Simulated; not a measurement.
# LiHg (Pm-3m): settings compared, part 2 of 2

## Step 3: Relaxation of the atoms, PBE (strained by +1 %)

input.yaml reads:

```yaml
crystal:
  lattice:
    - [3.287, 0.0, 0.0]
    - [0.0, 3.287, 0.0]
    - [0.0, 0.0, 3.31987]
  atoms:
    - { symbol: Hg, position: [0.5, 0.5, 0.5] }
    - { symbol: Li, position: [0.0, 0.0, 0.0] }
hamiltonian:
  xc: pbe
  pseudopotentials: { kind: paw }
kpoints:
  mp_grid: { grid: [8, 8, 8] }
scf:
  occupations: { method: fermi_dirac, width: 0.05 }
output:
  forces: true
  stress: true
  eigenvalues: true
  write_density: true
  write_potential: true
  elf: true
  volumetric_format: npy
relax:
  f_tol: 0.01
  max_steps: 40
```

Potentials or basis: built-in PAW.

Run with:

```console
$ dft run input.yaml --threads 2 --pin off --max-ram 5632MiB --backend cpu --events-out ev --progress --plain --runs-dir out
```

The log of the run:

```text
Warning: output.stress: scf.convergence.dr2_threshold = 1e-7 eV (the SCF's general default) is looser than the 2e-10 eV advised for a printed stress (1e-10 eV for each atom of the cell: 2). What an SCF threshold leaves in a stress goes as its square root, and in the free energy as the threshold itself, and one threshold admits the most on a small cell: of the crystals measured, under no hybrid functional and no lock of the moments, on runs that ended without the residual-converged pass, on stresses that held no estimate of that error, the worst erred by over 100 MPa in a component at 1e-7 eV an atom and by under 5 at 1e-10. Every solve of this run answers to scf.convergence.dr2_threshold, and the tensor of one is reported: a single SCF on the reported geometry and on this run's grids (its basis.xc_grid and basis.ecutrho_ratio typed), with scf.convergence.dr2_threshold at 2e-10 eV or tighter, prints it and tightens no other solve. Else set scf.convergence.dr2_threshold to 2e-10 eV or tighter. The threshold is an SCF's pass mark: one that does not reach it within its budget of iterations ends unconverged, or closes short of it on a stop that the run arms, and scf.convergence.dr2_threshold's page says what that costs each kind of run
Warning: RAYON_NUM_THREADS=2 ignored (pool sized by the plan → 2); use --threads N
Engine: dft, aarch64-unknown-linux-gnu
Pseudopotentials: kind: paw
Pseudopotential: Hg, paw, valence charge 20, recommended cutoff 420 eV (normal), Hg.paw
Pseudopotential: Li, paw, valence charge 3, recommended cutoff 420 eV (normal), Li.paw
Functional definition: PBE
  parameter kappa = 0.804
  parameter beta = 0.06672455060314922
  exchange = pbe_x(kappa = kappa, mu = beta*pi^2/3)
  correlation = pbe_c(beta = beta)
Crystal: 2 atoms, lattice volume = 35.869 Å³
Basis set: ecut = 420 eV, 739 PW (Γ), exchange–correlation on 48×48×48 points (8 copies of the dense FFT grid, shifted against one another)
Bands: 16, of which v1, the nominal top of the filled ones, is band 12 counted from 1 (11 counted from 0)
Symmetry: 16 space group operations
Space group: P4/mmm (ITA 123), of the structure as read, at distance tolerance 3.3e-5 Å
k-points: 75 of 512
Non-local potential: Hg, projectors of the file, l = 0: 3, l = 1: 2, l = 2: 2, l = 3: 1
Non-local potential: Li, projectors of the file, l = 0: 3, l = 1: 2, l = 2: 1
PAW form: soft (Blöchl's): semilocal exchange-correlation on the pseudo side does not see the compensation charge
PAW one-centre angular grid: Hg, 590 points (default); XC on 64 Gauss nodes
PAW one-centre angular grid: Li, 110 points (default); XC on 64 Gauss nodes
Initial density: superposition of atomic densities (neutral atoms: chi_scale 0, normalization atom), corrected by the library's trained network
Initial wavefunctions: pseudopotential atomic-orbital guess
Functional: x = pbe(κ = 0.804, μ = 0.2195149727645171), c = pbe(β = 0.06672455060314922)
SCF iter   1: F=—  HF=-14018.888170 eV  |F-HF|=—  |Δ(HF+E_count)|=         —  Δρ=4.95e-4  dr2=6.56e-5  ethr=1.77e-3  ⟨swp⟩=5.9  Hψ=5646  notcnv=0
preconditioner: auto → none  [metal: Δε(μ)=0.020 eV  Ē_g=12.831 eV  σ=0.050 eV  W_gap=0.10  n_scr=6 (ndim 8)  ℏωp=22.4 eV  f_vac=0.000  D(μ)=1.44/eV (n_scr^D=14)  sad-step TF]
SCF iter   2: F=—  HF=-14018.888659 eV  |F-HF|=—  |Δ(HF+E_count)|=   4.89e-4  Δρ=2.72e-4  dr2=1.83e-5  ethr=2.85e-7  ⟨swp⟩=2.7  Hψ=2809  notcnv=0
SCF iter   3: F=—  HF=-14018.888669 eV  |F-HF|=—  |Δ(HF+E_count)|=   1.01e-5  Δρ=1.20e-4  dr2=6.72e-6  ethr=7.95e-8  ⟨swp⟩=2.1  Hψ=1776  notcnv=0
SCF iter   4: F=—  HF=-14018.888667 eV  |F-HF|=—  |Δ(HF+E_count)|=   1.72e-6  Δρ=1.99e-5  dr2=1.49e-7  ethr=2.92e-8  ⟨swp⟩=2.1  Hψ=1662  notcnv=0
SCF iter   5: F=—  HF=-14018.888668 eV  |F-HF|=—  |Δ(HF+E_count)|=   8.36e-8  Δρ=1.56e-5  dr2=1.33e-7  ethr=6.47e-10  ⟨swp⟩=2.0  Hψ=1755  notcnv=0
SCF iter   6: F=-14018.888668 eV  HF=-14018.888668 eV  |F-HF|=1.59e-8  |Δ(HF+E_count)|=   3.80e-8  Δρ=6.01e-6  dr2=1.88e-8  ethr=4.35e-10  ⟨swp⟩=5.9  Hψ=6574  notcnv=0
SCF 1 converged in 6 iterations: F = -14018.888668 eV  dr2 = 1.88e-8
relax step   1: F+E_penalty+E_count = -14018.88866752 eV  Δ(F+E_penalty+E_count) = +0.000e0 eV  max|allowed force component| = 1.647e-28 eV/Å  Δτ_max = 0.0000 Å  (6 SCF iters, accepted)
SCF converged after 6 iterations
Free energy (F): -14018.888668 eV
Harris-Foulkes:  -14018.888668 eV  (|F-HF|=1.59e-8)
Internal energy: -14018.877837 eV  (E = F + TS)
E sigma→0 (E₀):  -14018.883252 eV
Entropy (-TS):   -0.010831 eV (-5.415 meV/atom)
Fermi energy:    11.006794 eV
--- Per-component energies (eV) ---
  E_band       = -532.600763
  E_kinetic    = 626.690710
  E_local      = -3019.475630  (includes V_loc(G=0)·N_el)
  E_nonlocal   = 37.498524
  E_hartree    = 1277.005525
  E_xc         = -232.324996
  E_vxc        = -277.698185  (∫ρ·V_xc dr)
  E_paw        = -9964.810558  (= ΣΔE_a)
  E_vpaw       = -453.618662  (= ΣTr[D̂ρ^β])
  E_aug_tail   = 0.000908  (compensation charges beyond the density's cutoff)
  E_ewald      = -2743.462320
  E_smearing   = -0.010831  (= −TS)
  E_closure    = -0.000000  (closes the sum)
  Σ components = -14018.888668   (vs F -14018.888668, Δ=0.00e0)
--- Forces (eV/Å), atoms counted from 1 ---
  atom   1  Hg     0.00000000     0.00000000     0.00000000
  atom   2  Li    -0.00000000    -0.00000000     0.00000000
  max |Σ_I F_I| component: 3.27e-28 eV/Å
--- Stress (GPa, compression-positive) ---
        1.616789       0.000000       0.000000
        0.000000       1.616789       0.000000
        0.000000       0.000000       1.779012
  P = ⅓ Tr σ = 1.6709 GPa (16.709 kbar)
--- Band table (eV; the first three rows and the last of 75) ---
  k-point 0: bands = ["-104.1899", "-52.6081", "-52.6081", "-52.6064", "-35.2520", "2.9366", "3.1996", "3.2272", "4.3722", "4.3722", "4.3874", "16.0717", "16.3323", "16.3323", "21.2301", "21.3942"]
  k-point 1: bands = ["-104.1899", "-52.6082", "-52.6079", "-52.6079", "-35.2515", "3.0652", "3.2163", "3.4025", "4.3095", "4.3095", "4.3928", "14.6898", "16.6515", "16.6515", "21.3534", "21.9678"]
  k-point 2: bands = ["-104.1898", "-52.6125", "-52.6076", "-52.6076", "-35.2505", "3.1721", "3.2568", "4.1634", "4.1634", "4.1709", "4.4059", "12.3025", "17.5617", "17.5617", "21.2447", "21.8912"]
  k-point 74: bands = ["-104.1892", "-52.6200", "-52.6200", "-52.6164", "-35.2435", "3.3074", "3.3301", "3.3301", "4.8253", "4.8514", "12.1588", "13.5207", "13.5207", "13.5772", "16.2318", "16.2318"]
--- Relaxed structure (1 steps of the walk, 1 accepted, 0 SCFs on fresh bases) ---
  F+E_penalty+E_count = -14018.88866752 eV   max|allowed force component| = 1.647e-28 eV/Å
  atoms:
    - { symbol: Hg, position: [0.49999999999999994, 0.49999999999999994, 0.4999999999999999] }
    - { symbol: Li, position: [0.0, 0.0, 0.0] }
```

v_z.tsv:

```text
# z_ang	v_es[eV]	v_tot[eV]
# format = dft-planar-average/11
# xc	pbe
# density_cutoff_ev	1680
# datasets	Hg=:simpson_from_first_knot:soft	Li=:simpson_from_first_knot:soft
# lattice	3.287000000	0.000000000	0.000000000
# lattice	0.000000000	3.287000000	0.000000000
# lattice	0.000000000	0.000000000	3.319870000
# sites	2
# site	80	1.643500000	1.643500000	1.659935000
# site	3	0.000000000	0.000000000	0.000000000
0.000000	8.332032e0	3.558505e-1
0.138328	8.511158e0	6.052463e-1
0.276656	8.959313e0	1.129467e0
0.414984	9.466379e0	1.601445e0
0.553312	9.801778e0	1.683701e0
0.691640	9.560357e0	9.411274e-1
[... 16 lines left out ...]
3.043214	8.959313e0	1.129467e0
3.181542	8.511158e0	6.052463e-1
```

It took 1.3 s on 2 threads of Arm Neoverse V2, shared host; peak memory 0.33 GiB.

Results:

```
Free energy             : -14018.8887 eV
Pressure after relaxing : 1.7 GPa
Band gap on the k mesh  : none (metal or under the smearing width)
```

Stress tensor (GPa, compression positive):
```
1.62 0.00 0.00
0.00 1.62 0.00
0.00 0.00 1.78
```

Final structure:
```
Hg Li
1.0
     3.28700    0.00000    0.00000
     0.00000    3.28700    0.00000
     0.00000    0.00000    3.31987
Hg Li
1 1
Cartesian
  1.6435 1.6435 1.6599
  0.0000 0.0000 0.0000
```

Caveat: the relaxation stopped at its first step, so nothing moved; the thresholds are loose for stress.
